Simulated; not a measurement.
# Te2Pd: what a guessed cell relaxes into, part 2 of 2

The task: take a trial cell of Te2Pd to zero force and stress.

DFT PBE, scalar-relativistic, plane waves, PAW. Earlier steps stand in the parts before.

## (4) Spin check on a coarse mesh

The COD entry's cell or inner coordinates are ideal or old and differ from later refinements, so a difference from it is no clean test against experiment.

Input file input.yaml:

```yaml
crystal:
  lattice:
    - [4.1015124635, 0.0, 0.0]
    - [-2.0507562317, 3.5520139873, 0.0]
    - [0.0, 0.0, 5.223725648]
  atoms:
    - { symbol: Te, position: [0.3333333333, 0.6666666667, 0.2607740142] }
    - { symbol: Te, position: [0.6666666667, 0.3333333333, 0.7392259858] }
    - { symbol: Pd, position: [0.0, 0.0, 0.0], spin: 1.0 }
basis:
  ecutwfc: 420
kpoints:
  mp_grid: { grid: [6, 6, 4] }
hamiltonian:
  xc: pbe
scf:
  occupations: { method: gaussian, width: 0.1 }
  lower_state_search: "off"
output:
  forces: true
  stress: true
  eigenvalues: true
  populations: true
magnetization:
  spin_polarized: true
```

On the command line:

```
> dft run input.yaml --threads 1 --pin off --max-ram 2560MiB --backend cpu --events-out ev --progress --plain --runs-dir out
```

Log (excerpt; [...] marks lines left out):

```text
[...]
SCF converged after 15 iterations
Magnetization: 0.0000 μB (25.0000 up, 25.0000 down)
Absolute magnetization: 0.0000 μB (∫|ρ↑−ρ↓|, with the PAW one-centre terms)
Spin contamination: 0.0000 ħ² per cell (⟨S²⟩ above its minimum at these occupations)
Per-site moments (μB) at R_I (Å): [(1.3921326967335452e-7, 1.1268945436869668), (1.3921326946622373e-7, 1.1268945436869668), (6.824953771249498e-7, 1.1268945436869668)]
Free energy (F): -20933.746289 eV
[...]
E sigma→0 (E₀):  -20933.741792 eV
Entropy (-TS):   -0.008994 eV (-2.998 meV/atom)
Fermi energy:    12.179828 eV
[...]
--- Forces (eV/Å), atoms counted from 1 ---
  atom   1  Te    -0.00000000    -0.00000000     0.00379145
  atom   2  Te     0.00000000     0.00000000    -0.00379145
  atom   3  Pd    -0.00000000     0.00000000     0.00000000
[...]
--- Stress (GPa, compression-positive) ---
        0.099816       0.000000      -0.000000
        0.000000       0.099816      -0.000000
       -0.000000      -0.000000       0.076883
  P = ⅓ Tr σ = 0.0922 GPa (0.922 kbar)
--- Band table (eV; the first three rows and the last of 48) ---
[...]
--- Löwdin populations: 3 sites ---
  site symbol       q [e]    m [muB]
     0     Te     16.2442     0.0000
     1     Te     16.2442     0.0000
     2     Pd     17.2064     0.0000
  spilling = 0.006106 (of n_electrons = 50.000000)
```

Run time: 9.9 s. Hardware: 1 thread of AMD EPYC 7R43 (Zen 3), shared host; peak memory 0.46 GiB.

By site:

| atom | Löwdin electrons |
| --- | --- |
| Te1 | 16.24 |
| Te2 | 16.24 |
| Pd3 | 17.21 |

The Löwdin counts miss 0.31 of the 50 electrons, which the atomic orbitals do not span, so they are no charges.

The same cell is solved with trial moments on Pd. The largest site moment that stays is 0.00 μB and the cell's total 0.00 μB. The workflow keeps spin only above 0.25 μB on a site, so the next run goes without spin.

## (5) Full relaxation

The end of the coarse run is made exact in the group found at a tolerance of 0.06 Å and reduced to its primitive cell.

Input file input.yaml:

```yaml
crystal:
  lattice:
    - [4.1015124635, 0.0, 0.0]
    - [-2.0507562317, 3.5520139873, 0.0]
    - [0.0, 0.0, 5.223725648]
  atoms:
    - { symbol: Te, position: [0.3333333333, 0.6666666667, 0.2607740142] }
    - { symbol: Te, position: [0.6666666667, 0.3333333333, 0.7392259858] }
    - { symbol: Pd, position: [0.0, 0.0, 0.0] }
basis:
  ecutwfc: 420
kpoints:
  mp_grid: { grid: [12, 12, 10] }
hamiltonian:
  xc: pbe
scf:
  occupations: { method: gaussian, width: 0.1 }
output:
  forces: true
  stress: true
  eigenvalues: true
relax:
  adjacent_minimum: "off"
  f_tol: 0.01
  max_steps: 80
  cell: { stress_tol: 0.05 }
```

On the command line:

```
> dft run input.yaml --threads 1 --pin off --max-ram 2560MiB --backend cpu --events-out ev --progress --plain --runs-dir out
```

Log:

```text
Warning: RAYON_NUM_THREADS=1 ignored (pool sized by the plan → 1); use --threads N
[... 9 set-up lines as earlier in the session ...]
Crystal: 3 atoms, lattice volume = 76.103 Å³
Basis set: ecut = 420 eV, 1457 PW (Γ), exchange–correlation on 60×60×72 points (8 copies of the dense FFT grid, shifted against one another)
Bands: 30, of which v1, the nominal top of the filled ones, is band 25 counted from 1 (24 counted from 0)
[... 2 set-up lines as earlier in the session ...]
k-points: 162 of 1440
[... 8 set-up lines as earlier in the session ...]
SCF iter   1: F=—  HF=-20933.752480 eV  |F-HF|=—  |Δ(HF+E_count)|=         —  Δρ=2.47e-3  dr2=7.57e-3  ethr=1.77e-3  ⟨swp⟩=6.2  Hψ=20898  notcnv=0
preconditioner: auto → LDOS  [metal: Δε(μ)=0.009 eV  Ē_g=8.593 eV  σ=0.100 eV  W_gap=0.05  n_scr=22 (ndim 8)  ℏωp=20.0 eV  f_vac=0.016  D(μ)=1.54/eV (n_scr^D=8)  β→1.0]
SCF iter   2: F=—  HF=-20933.752946 eV  |F-HF|=—  |Δ(HF+E_count)|=   4.66e-4  Δρ=8.27e-4  dr2=4.08e-4  ethr=1.51e-5  ⟨swp⟩=2.0  Hψ=7949  notcnv=0  defer=1
SCF iter   3: F=—  HF=-20933.752975 eV  |F-HF|=—  |Δ(HF+E_count)|=   2.87e-5  Δρ=3.55e-4  dr2=8.57e-5  ethr=8.17e-7  ⟨swp⟩=2.0  Hψ=8795  notcnv=0  defer=1
SCF iter   4: F=—  HF=-20933.752978 eV  |F-HF|=—  |Δ(HF+E_count)|=   2.83e-6  Δρ=5.93e-5  dr2=3.09e-6  ethr=1.71e-7  ⟨swp⟩=2.1  Hψ=6497  notcnv=0  defer=1
SCF iter   5: F=—  HF=-20933.752978 eV  |F-HF|=—  |Δ(HF+E_count)|=   2.01e-7  Δρ=1.80e-5  dr2=2.88e-7  ethr=6.19e-9  ⟨swp⟩=2.2  Hψ=8470  notcnv=0  defer=1
SCF iter   6: F=-20933.752978 eV  HF=-20933.752978 eV  |F-HF|=3.35e-9  |Δ(HF+E_count)|=   4.85e-8  Δρ=3.89e-6  dr2=1.15e-8  ethr=2.00e-10  ⟨swp⟩=8.0  Hψ=23242  notcnv=0
SCF 1 converged in 6 iterations: F = -20933.752978 eV  dr2 = 1.15e-8
relax step   1: F+E_penalty+E_count = -20933.75297768 eV  Δ(F+E_penalty+E_count) = +0.000e0 eV  max|allowed force component| = 5.431e-2 eV/Å  Δτ_max = 0.0000 Å  P = +0.100 GPa  Ω = 76.103 Å³  (6 SCF iters, dr2 threshold 1.00e-7 eV, accepted)
Crystal: 3 atoms, lattice volume = 75.499 Å³
Basis set: ecut = 420 eV, 1433 PW (Γ), exchange–correlation on 60×60×72 points (8 copies of the dense FFT grid, shifted against one another)
[... 2 set-up lines as earlier in the session ...]
iter 1 solved again at ethr=1.12e-6 eV; its pass at ethr=3.10e-3 eV (dr2=5.62e-4 eV) is discarded
SCF iter   1: F=—  HF=-20933.751723 eV  |F-HF|=—  |Δ(HF+E_count)|=         —  Δρ=1.20e-3  dr2=4.93e-4  ethr=1.12e-6  ⟨swp⟩=2.1  Hψ=27828  notcnv=0
preconditioner: auto → LDOS  [metal: Δε(μ)=0.006 eV  Ē_g=8.594 eV  σ=0.100 eV  W_gap=0.04  n_scr=22 (ndim 8)  ℏωp=20.0 eV  f_vac=0.010  D(μ)=1.60/eV (n_scr^D=8)  β→1.0]
SCF iter   2: F=—  HF=-20933.751718 eV  |F-HF|=—  |Δ(HF+E_count)|=   4.62e-6  Δρ=4.26e-4  dr2=1.08e-4  ethr=9.85e-7  ⟨swp⟩=2.0  Hψ=8895  notcnv=0
SCF iter   3: F=—  HF=-20933.751724 eV  |F-HF|=—  |Δ(HF+E_count)|=   5.43e-6  Δρ=1.51e-4  dr2=1.37e-5  ethr=2.17e-7  ⟨swp⟩=2.0  Hψ=8860  notcnv=0
SCF iter   4: F=—  HF=-20933.751722 eV  |F-HF|=—  |Δ(HF+E_count)|=   1.86e-6  Δρ=3.56e-5  dr2=6.18e-7  ethr=2.75e-8  ⟨swp⟩=2.0  Hψ=8641  notcnv=0
SCF iter   5: F=-20933.751722 eV  HF=-20933.751722 eV  |F-HF|=1.98e-8  |Δ(HF+E_count)|=   1.00e-7  Δρ=9.03e-6  dr2=4.57e-8  ethr=3.69e-10  ⟨swp⟩=6.1  Hψ=20170  notcnv=0
SCF 2 converged in 5 iterations: F = -20933.751722 eV  dr2 = 4.57e-8
relax step   2: F+E_penalty+E_count = -20933.75172164 eV  Δ(F+E_penalty+E_count) = +1.256e-3 eV  max|allowed force component| = 1.080e-1 eV/Å  Δτ_max = 0.0295 Å  P = -0.092 GPa  Ω = 75.499 Å³  energy of the carried Pulay correction = +1.457e-4 eV  (5 SCF iters, dr2 threshold 1.84e-7 eV, rejected (line search))
Crystal: 3 atoms, lattice volume = 75.906 Å³
iter 1 solved again at ethr=4.97e-7 eV; its pass at ethr=3.10e-3 eV (dr2=2.48e-4 eV) is discarded
SCF iter   1: F=—  HF=-20933.753598 eV  |F-HF|=—  |Δ(HF+E_count)|=         —  Δρ=7.89e-4  dr2=2.13e-4  ethr=4.97e-7  ⟨swp⟩=3.0  Hψ=25480  notcnv=0
preconditioner: auto → LDOS  [metal: Δε(μ)=0.004 eV  Ē_g=8.603 eV  σ=0.100 eV  W_gap=0.02  n_scr=22 (ndim 8)  ℏωp=20.0 eV  f_vac=0.011  D(μ)=1.55/eV (n_scr^D=8)  β→1.0]
SCF iter   2: F=—  HF=-20933.753596 eV  |F-HF|=—  |Δ(HF+E_count)|=   2.02e-6  Δρ=2.53e-4  dr2=4.07e-5  ethr=4.27e-7  ⟨swp⟩=2.0  Hψ=8891  notcnv=0
SCF iter   3: F=—  HF=-20933.753613 eV  |F-HF|=—  |Δ(HF+E_count)|=   1.68e-5  Δρ=9.73e-5  dr2=6.01e-6  ethr=8.13e-8  ⟨swp⟩=2.0  Hψ=8882  notcnv=0
SCF iter   4: F=—  HF=-20933.753613 eV  |F-HF|=—  |Δ(HF+E_count)|=   3.99e-7  Δρ=2.38e-5  dr2=2.73e-7  ethr=1.20e-8  ⟨swp⟩=2.2  Hψ=6804  notcnv=0
SCF iter   5: F=—  HF=-20933.753612 eV  |F-HF|=—  |Δ(HF+E_count)|=   8.37e-7  Δρ=4.96e-6  dr2=1.33e-8  ethr=5.46e-10  ⟨swp⟩=2.0  Hψ=8610  notcnv=0
SCF iter   6: F=—  HF=-20933.753612 eV  |F-HF|=—  |Δ(HF+E_count)|=   2.04e-9  Δρ=6.71e-7  dr2=3.48e-10  ethr=2.66e-11  ⟨swp⟩=2.4  Hψ=8526  notcnv=0
SCF iter   7: F=-20933.753612 eV  HF=-20933.753612 eV  |F-HF|=7.28e-12  |Δ(HF+E_count)|=  2.18e-11  Δρ=1.16e-7  dr2=5.07e-12  ethr=1.00e-12  ⟨swp⟩=7.5  Hψ=25352  notcnv=0
SCF 3 converged in 7 iterations: F = -20933.753612 eV  dr2 = 5.07e-12
relax step   3: F+E_penalty+E_count = -20933.75361221 eV  Δ(F+E_penalty+E_count) = -6.345e-4 eV  max|allowed force component| = 1.838e-3 eV/Å  Δτ_max = 0.0100 Å  P = -0.007 GPa  Ω = 75.906 Å³  energy of the carried Pulay correction = +4.725e-5 eV  (7 SCF iters, accepted)
Crystal: 3 atoms, lattice volume = 75.879 Å³
iter 1 solved again at ethr=8.65e-9 eV; its pass at ethr=3.10e-3 eV (dr2=4.32e-6 eV) is discarded
SCF iter   1: F=—  HF=-20933.753613 eV  |F-HF|=—  |Δ(HF+E_count)|=         —  Δρ=4.70e-5  dr2=1.48e-6  ethr=8.65e-9  ⟨swp⟩=3.0  Hψ=26505  notcnv=0
preconditioner: auto → LDOS  [metal: Δε(μ)=0.009 eV  Ē_g=8.602 eV  σ=0.100 eV  W_gap=0.05  n_scr=22 (ndim 8)  ℏωp=20.0 eV  f_vac=0.011  D(μ)=1.54/eV (n_scr^D=8)  β→1.0]
SCF iter   2: F=—  HF=-20933.753636 eV  |F-HF|=—  |Δ(HF+E_count)|=   2.35e-5  Δρ=1.25e-5  dr2=1.22e-7  ethr=2.97e-9  ⟨swp⟩=2.0  Hψ=6326  notcnv=0
SCF iter   3: F=—  HF=-20933.753636 eV  |F-HF|=—  |Δ(HF+E_count)|=   1.15e-8  Δρ=9.30e-6  dr2=8.86e-8  ethr=2.44e-10  ⟨swp⟩=2.0  Hψ=8773  notcnv=0
SCF iter   4: F=—  HF=-20933.753636 eV  |F-HF|=—  |Δ(HF+E_count)|=   2.48e-8  Δρ=3.40e-6  dr2=1.22e-8  ethr=1.77e-10  ⟨swp⟩=2.7  Hψ=8329  notcnv=0
SCF iter   5: F=-20933.753636 eV  HF=-20933.753636 eV  |F-HF|=6.51e-10  |Δ(HF+E_count)|=   3.59e-9  Δρ=7.60e-7  dr2=7.29e-10  ethr=1.49e-11  ⟨swp⟩=4.9  Hψ=16132  notcnv=0
SCF 4 converged in 5 iterations: F = -20933.753636 eV  dr2 = 7.29e-10
relax step   4: F+E_penalty+E_count = -20933.75363615 eV  Δ(F+E_penalty+E_count) = -2.394e-5 eV  max|allowed force component| = 1.318e-3 eV/Å  Δτ_max = 0.0003 Å  P = +0.002 GPa  Ω = 75.879 Å³  energy of the carried Pulay correction = +5.388e-5 eV  (5 SCF iters, dr2 threshold 7.43e-9 eV, accepted)
[... 1 set-up line as earlier in the session ...]
iter 1 solved again at ethr=5.13e-8 eV; its pass at ethr=3.10e-3 eV (dr2=2.57e-5 eV) is discarded
SCF iter   1: F=—  HF=-20933.753561 eV  |F-HF|=—  |Δ(HF+E_count)|=         —  Δρ=6.04e-6  dr2=5.91e-9  ethr=5.13e-8  ⟨swp⟩=4.0  Hψ=33974  notcnv=0
SCF iter   2: F=—  HF=-20933.753585 eV  |F-HF|=—  |Δ(HF+E_count)|=   2.39e-5  Δρ=3.12e-6  dr2=5.49e-9  ethr=1.18e-11  ⟨swp⟩=3.0  Hψ=10772  notcnv=0
SCF iter   3: F=—  HF=-20933.753585 eV  |F-HF|=—  |Δ(HF+E_count)|=   2.12e-9  Δρ=6.37e-7  dr2=2.89e-10  ethr=1.10e-11  ⟨swp⟩=2.0  Hψ=8913  notcnv=0
SCF iter   4: F=-20933.753585 eV  HF=-20933.753585 eV  |F-HF|=0.00e0  |Δ(HF+E_count)|=  2.18e-11  Δρ=1.42e-7  dr2=1.01e-11  ethr=1.00e-12  ⟨swp⟩=5.9  Hψ=27463  notcnv=0
SCF 5 converged in 4 iterations: F = -20933.753585 eV  dr2 = 1.01e-11
relax step   5: F+E_penalty+E_count = -20933.75358496 eV  Δ(F+E_penalty+E_count) = +5.119e-5 eV  max|allowed force component| = 1.336e-3 eV/Å  Δτ_max = 0.0000 Å  P = +0.002 GPa  Ω = 75.879 Å³  stress off target by 1.45e-2 GPa  SCF on the basis re-selected at this cell (its energy is not comparable with the rows above)  (4 SCF iters)
basis re-selected at this cell: Δ(F+E_penalty+E_count) = +5.119e-5 eV, ΔP = +0.001 GPa vs the last step (what re-selecting the basis moved, of the pressure what is left beyond the Pulay correction that the steps carried, after the strain that the cell walked since its last selection, with what the two solves' SCF thresholds leave and, on support functions, any second-order correction that the steps lacked; it is no measure of the basis error at this ecutwfc). This SCF's stress stands 1.45e-2 GPa from its target on what of the cell is left free (relax.cell.stress_tol is 5.00e-2 GPa) and its largest allowed force component is 1.34e-3 eV/Å (relax.f_tol is 1.00e-2 eV/Å): within both
SCF converged after 4 iterations
Free energy (F): -20933.753585 eV
Harris-Foulkes:  -20933.753585 eV  (|F-HF|=0.00e0)
Internal energy: -20933.745874 eV  (E = F + TS)
E sigma→0 (E₀):  -20933.749729 eV
Entropy (-TS):   -0.007711 eV (-2.570 meV/atom)
Fermi energy:    12.158852 eV
--- Per-component energies (eV) ---
  E_band       = -715.394570
  E_kinetic    = 874.311096
  E_local      = -4868.775373  (includes V_loc(G=0)·N_el)
  E_nonlocal   = -404.055956
  E_hartree    = 2596.363215
  E_xc         = -417.406827
  E_vxc        = -420.169954  (∫ρ·V_xc dr)
  E_paw        = -13074.953314  (= ΣΔE_a)
  E_vpaw       = -1089.430509  (= ΣTr[D̂ρ^β])
  E_aug_tail   = -0.000140  (compensation charges beyond the density's cutoff)
  E_ewald      = -5639.228575
  E_smearing   = -0.007711  (= −TS)
  E_closure    = 0.000000  (closes the sum)
  Σ components = -20933.753585   (vs F -20933.753585, Δ=0.00e0)
--- Forces (eV/Å), atoms counted from 1 ---
  atom   1  Te    -0.00000000    -0.00000000    -0.00133628
  atom   2  Te     0.00000000     0.00000000     0.00133628
  atom   3  Pd     0.00000000     0.00000000     0.00000000
  max |Σ_I F_I| component: 2.10e-30 eV/Å
--- Stress (GPa, compression-positive) ---
        0.010395       0.000000       0.000000
        0.000000       0.010395       0.000000
        0.000000       0.000000      -0.014514
  P = ⅓ Tr σ = 0.0021 GPa (0.021 kbar)
--- Band table (eV; the first three rows and the last of 162) ---
  k-point 0: bands = ["-72.8437", "-38.6010", "-38.6010", "-38.5196", "-25.0973", "-25.0966", "-25.0966", "-25.0924", "-25.0751", "-25.0751", "-25.0567", "-25.0567", "-25.0556", "-25.0556", "-1.0439", "2.0304", "6.3633", "7.3518", "7.3518", "8.9475", "8.9475", "9.9412", "12.0787", "12.0787", "12.8213", "12.8213", "13.9364", "15.3085", "17.0926", "18.5955"]
  k-point 1: bands = ["-72.8437", "-38.6010", "-38.6010", "-38.5196", "-25.0972", "-25.0962", "-25.0962", "-25.0925", "-25.0758", "-25.0758", "-25.0566", "-25.0566", "-25.0555", "-25.0555", "-0.9968", "1.8828", "6.5480", "7.3614", "7.3614", "8.9444", "8.9444", "9.9508", "11.9460", "11.9460", "12.9794", "12.9794", "13.6755", "15.3930", "17.2811", "18.4943"]
  k-point 2: bands = ["-72.8437", "-38.6010", "-38.6010", "-38.5196", "-25.0971", "-25.0950", "-25.0950", "-25.0926", "-25.0776", "-25.0776", "-25.0564", "-25.0564", "-25.0551", "-25.0551", "-0.8565", "1.5104", "7.0209", "7.3867", "7.3867", "8.9369", "8.9369", "9.9829", "11.7074", "11.7074", "13.0516", "13.2904", "13.2904", "15.6565", "17.6746", "18.2556"]
  k-point 161: bands = ["-72.8437", "-38.6026", "-38.6026", "-38.5195", "-25.0970", "-25.0970", "-25.0904", "-25.0826", "-25.0823", "-25.0823", "-25.0552", "-25.0551", "-25.0551", "-25.0540", "1.0041", "1.0041", "6.8443", "6.8443", "7.8480", "8.5349", "8.6719", "8.6719", "9.1483", "9.7161", "9.7161", "14.5166", "14.5166", "19.1756", "19.2771", "19.2771"]
--- Relaxed structure (4 steps of the walk, 3 accepted, 1 SCFs on fresh bases) ---
  F+E_penalty+E_count = -20933.75358496 eV   max|allowed force component| = 1.336e-3 eV/Å   (the final SCF, on the basis selected at the relaxed cell)
  cell:  # Å, volume = 75.8789 Å³
    - [4.103440883937491, -2.8881007914889498e-11, -1.8640240028351597e-33]
    - [-2.051720441943734, 3.5536840484319803, 1.1472509533685767e-33]
    - [-2.3740388646338048e-33, 3.165385152845072e-34, 5.203484303840677]
  atoms:
    - { symbol: Te, position: [0.3333333333333333, 0.6666666666666665, 0.2627424622108317] }
    - { symbol: Te, position: [0.6666666666666665, 0.3333333333333332, 0.7372575377891682] }
    - { symbol: Pd, position: [-1.4926160416918563e-36, -3.765332442617022e-37, 6.434446986835036e-86] }
```

It took 75 s on 1 thread of AMD EPYC 7R43 (Zen 3), shared host; peak memory 0.62 GiB.

The steps of the relaxation:

```csv
step,energy from step 1 (eV/cell),largest force component (eV/Å),pressure (GPa),volume (Å³)
1,0.0000,0.0543,0.10,76.10
2,0.0013,0.1080,-0.09,75.50
3,-0.0006,0.0018,-0.01,75.91
4,-0.0007,0.0013,0.00,75.88
5,-0.0006,0.0013,0.00,75.88
```

Step 1 is the start. Step 5 repeats the geometry before it on a plane-wave basis chosen anew for that cell, so its energy need not be comparable with the rows above. Step 2 was tried and not accepted.

|  | before | after | change |
| --- | --- | --- | --- |
| a (Å) | 4.102 | 4.103 | 0.0 % |
| b (Å) | 4.102 | 4.103 | 0.0 % |
| c (Å) | 5.224 | 5.203 | -0.4 % |
| volume (Å³/atom) | 25.37 | 25.29 | -0.3 % |
| shortest distance (Å) | 2.732 | 2.735 | +0.1 % |
| space group (0.01 Å) | P-3m1 | P-3m1 | same |

Forces and stress were held to the start's 12 operations: a distortion of lower symmetry was not tested.

## (6) Changed: mp_grid.shift [0.5, 0.5, 0.5], occupations.method methfessel_paxton, occupations.width 0.3

Input file input.yaml:

```yaml
crystal:
  lattice:
    - [4.1034408839, 0.0, 0.0]
    - [-2.0517204419, 3.5536840484, 0.0]
    - [0.0, 0.0, 5.2034843038]
  atoms:
    - { symbol: Te, position: [0.3333333333, 0.6666666667, 0.2627424622] }
    - { symbol: Te, position: [0.6666666667, 0.3333333333, 0.7372575378] }
    - { symbol: Pd, position: [0.0, 0.0, 0.0] }
basis:
  ecutwfc: 420
kpoints:
  mp_grid: { grid: [12, 12, 10], shift: [0.5, 0.5, 0.5] }
hamiltonian:
  xc: pbe
scf:
  occupations: { method: methfessel_paxton, width: 0.3 }
output:
  forces: true
  eigenvalues: true
  stress: true
```

On the command line:

```
> dft run input.yaml --threads 1 --pin off --max-ram 2560MiB --backend cpu --events-out ev --progress --plain --runs-dir out
```

Log (excerpt; [...] marks lines left out):

```text
Warning: crystal.symmetry: narrowed to the stabiliser of the k-point mesh — unitary ops 12 → 4; excluded 8 operations that carry a point of the 12×12×10 mesh (shift [0.5, 0.5, 0.5]) off the mesh (the run samples exactly the mesh kpoints.mp_grid names, as under crystal.symmetry.detect: [...]
Warning: RAYON_NUM_THREADS=1 ignored (pool sized by the plan → 1); use --threads N
[...]
[... 4 set-up lines as earlier in the session ...]
[...]
Crystal: 3 atoms, lattice volume = 75.879 Å³
Basis set: ecut = 420 eV, 1457 PW (Γ), exchange–correlation on 60×60×72 points (8 copies of the dense FFT grid, shifted against one another)
Bands: 30, of which v1, the nominal top of the filled ones, is band 25 counted from 1 (24 counted from 0)
Symmetry: 4 space group operations
k-points: 390 of 1440
[...]
SCF iter   1: F=—  HF=-20933.750049 eV  |F-HF|=—  |Δ(HF+E_count)|=         —  Δρ=2.47e-3  dr2=7.33e-3  ethr=1.77e-3  ⟨swp⟩=5.7  Hψ=46955  notcnv=0
[...]
SCF iter   6: F=-20933.750603 eV  HF=-20933.750603 eV  |F-HF|=3.62e-9  |Δ(HF+E_count)|=   1.04e-7  S|Δr|=    0.00e0  Δρ=4.22e-6  dr2=1.08e-8  ethr=2.00e-10  ⟨swp⟩=4.5  Hψ=56334  notcnv=0
[...]
SCF converged after 6 iterations
Stability not checked: this state was not tested for a lower state beside it, because cold or Methfessel-Paxton smearing, or corrected tetrahedra, fill the levels in a way that the test cannot read (fill_not_monotonic; see scf.lower_state_search)
Free energy (F): -20933.750603 eV
[...]
E sigma→0 (E₀):  -20933.750907 eV
Entropy (-TS):   0.001215 eV (0.405 meV/atom)
Fermi energy:    12.156817 eV
[...]
--- Forces (eV/Å), atoms counted from 1 ---
  atom   1  Te    -0.00249435     0.00144011    -0.00265400
  atom   2  Te     0.00249435    -0.00144011     0.00265400
  atom   3  Pd     0.00000000     0.00000000     0.00000000
[...]
--- Stress (GPa, compression-positive) ---
       -0.022114      -0.010198      -0.017617
       -0.010198      -0.033890       0.010171
       -0.017617       0.010171       0.048561
  P = ⅓ Tr σ = -0.0025 GPa (-0.025 kbar)
--- Band table (eV; the first three rows and the last of 390) ---
[...]
```

Wall time 44 s (1 thread of AMD EPYC 7R43 (Zen 3), shared host); peak memory 0.85 GiB.

| run | ending | energy change | pressure (GPa) | gap (eV) | force (eV/Å) | cycles | time |
| --- | --- | --- | --- | --- | --- | --- | --- |
| step 5 | converged | 0 | 0.0 | 0.00 | 0.00 | - | 75 s |
| variant | converged | -0.4 meV/atom (σ→0) | 0.0 | 0.00 | 0.00 | 6 | 44 s |

Changing the k-point mesh and smearing leaves the energy as it was (-0.4 meV/atom).

## (7) Results

The summary covers parts 1 to 2. Changes of volume or cell count from the first structure of part 1.

| quantity | value |
| --- | --- |
| symmetry at the end (tolerance 0.05 Å) | space group P-3m1 (No. 164) |
| conventional cell | a = 4.103 Å, b = 4.103 Å, c = 5.203 Å, α = 90.00°, β = 90.00°, γ = 120.00° |
| volume | 25.29 Å³/atom |
| energy over the elements | -0.33 eV/atom |
| gap on the mesh | none (metal) |

In words: The space group P-3m1 (No. 164) is kept, and the volume per atom grows by 5.5 % from the first guess. A negative formation energy is needed for stability but isn't enough; other structures and compounds were not set against it here. No finished test with a distortion of lower symmetry is shown, so the end may be a saddle point. The runs treat Te without spin-orbit coupling. Other magnetic orders were not searched. Against the measured lattice constant a of Te2Pd, 4.0368 Å (300 K; powder; “Electronic transport properties of intermediately coupled superconductors: PdTe2 and Cu0.04PdTe2”, 2017, arxiv:1704.07194), the calculated 4.103 Å is off by +1.7 %. 2 values of this kind are on record in papers (4.0368 to 4.037 Å); this one was drawn at random among those near their median. That is the cell relaxed with PBE. Measured lattice constant c of Te2Pd: 5.1319 Å (300 K; powder; “Electronic transport properties of intermediately coupled superconductors: PdTe2 and Cu0.04PdTe2”, 2017, arxiv:1704.07194). This calculation gives 5.203 Å (+1.4 %). The calculation is for a static lattice.
